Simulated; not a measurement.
# LaAlGe (I4_1md): a single-point run

Aim: a sound single-point run of LaAlGe (I4_1md). The structure is shown as the input types it.

Method: DFT PBE, scalar-relativistic, plane waves, PAW, computed with an electronic-structure code.

2 further runs of the same task are left out: 2 that didn't finish.

### 1 The calculation

input.yaml

```yaml
crystal:
  lattice:
    - [-2.1870405955, 2.1870405955, 7.4260830075]
    - [2.1870405955, -2.1870405955, 7.4260830075]
    - [2.1870405955, 2.1870405955, -7.4260830075]
  atoms:
    - { symbol: Xx, position: [0.7493965508, 0.7493965508, 0.0] }
    - { symbol: La, position: [0.4993965508, -0.0006034492, 0.5] }
    - { symbol: Al, position: [0.3328860269, 0.3328860269, 0.0] }
    - { symbol: Al, position: [0.0828860269, 0.5828860269, 0.5] }
    - { symbol: Ge, position: [0.1660174223, 0.1660174223, 0.0] }
    - { symbol: Ge, position: [0.9160174223, 0.4160174223, 0.5] }
basis:
  ecutwfc: 420
  ecutrho_ratio: 4
kpoints:
  mp_grid: { grid: [10, 10, 10] }
hamiltonian:
  xc: pbe
scf:
  occupations: { method: gaussian, width: 0.05 }
  max_iter: 100
output:
  forces: true
  stress: true
```

Launch:

```console
$ dft run input.yaml --threads 4 --pin off --max-ram 8192MiB --backend cpu --events-out ev --progress --plain --runs-dir out
```

Q: Will this input give a usable result? If not, why, and what should change?

The program refused the input before any cycle. Its message: «line 7 column 17: `Xx` is not an element symbol (H … Og, case-exact)»

An atom's symbol is no element symbol as the program reads them.

Remedy: write the element's symbol correctly.

Run time: one of the runs behind this, the PBE single point (6 atoms in its input), took 89 s (wall time) on 4 threads of AMD EPYC 7R43 (Zen 3), with a peak memory of 1.5 GiB. The host was shared, so the time is rough. The program was a development build.
